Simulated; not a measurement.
# SnTe: the effect of target pressure

SnTe:

```
Te Sn
1.0
     0.00000    3.61115    3.61115
     3.61115    0.00000    3.61115
     3.61115    3.61115    0.00000
Te Sn
1 1
Direct
  0.25000 0.25000 0.25000
  0.00000 0.00000 0.00000
```

Measurements of this composition are mostly on another form, of space group No. 225.

Alike in all runs:

| Quantity | Value |
| --- | --- |
| Program | unnamed code |
| Task | relaxation of cell and atoms |
| Functional | r2SCAN |
| Potentials or basis | built-in PAW |
| Cutoff | 500 eV (not typed: the program's choice for these potentials) |
| k mesh | 7 × 7 × 7 |
| Occupations | fermi-dirac, width 0.05 eV |
| Spin | no spin polarisation |

Each run relaxes the cell or the atoms first.

```csv
target pressure,relaxed volume (Å³/atom)
0 GPa,46.01
2 GPa,43.10
5 GPa,?
10 GPa,36.09
20 GPa,31.56
30 GPa,28.70
```

Task: What does the run with target pressure 5 GPa give?

Result: Relaxed volume 39.75 Å³/atom.

Worked out: In Murnaghan's law V^(-B') rises as a straight line in P. The other rows fit best with B' = 3.2, V0 = 46.04 Å³/atom and B0 = 27 GPa, which gives 39.84 Å³/atom at 5 GPa, against the run's 39.75.

Caveats: the plane-wave basis is chosen anew once the cell has moved, so the energies of steps on either side of that aren't comparable; the PAW data sets come from PBE, with cores solved anew for the run's functional, which leaves a small shift of forces and pressure; the volume moved by over 15 % (some runs).

Cost: 6 timed runs behind this (r2SCAN cell relaxation; inputs of 2 atoms) needed 18 to 41 s of wall time each (median 34 s), on 2 threads of Arm Neoverse V1. Launch command: `dft run input.yaml --threads 2 --pin off --max-ram 5632MiB --backend cpu --events-out ev --progress --plain --runs-dir out`. The hosts were shared, so the times are rough. The program was a development build.
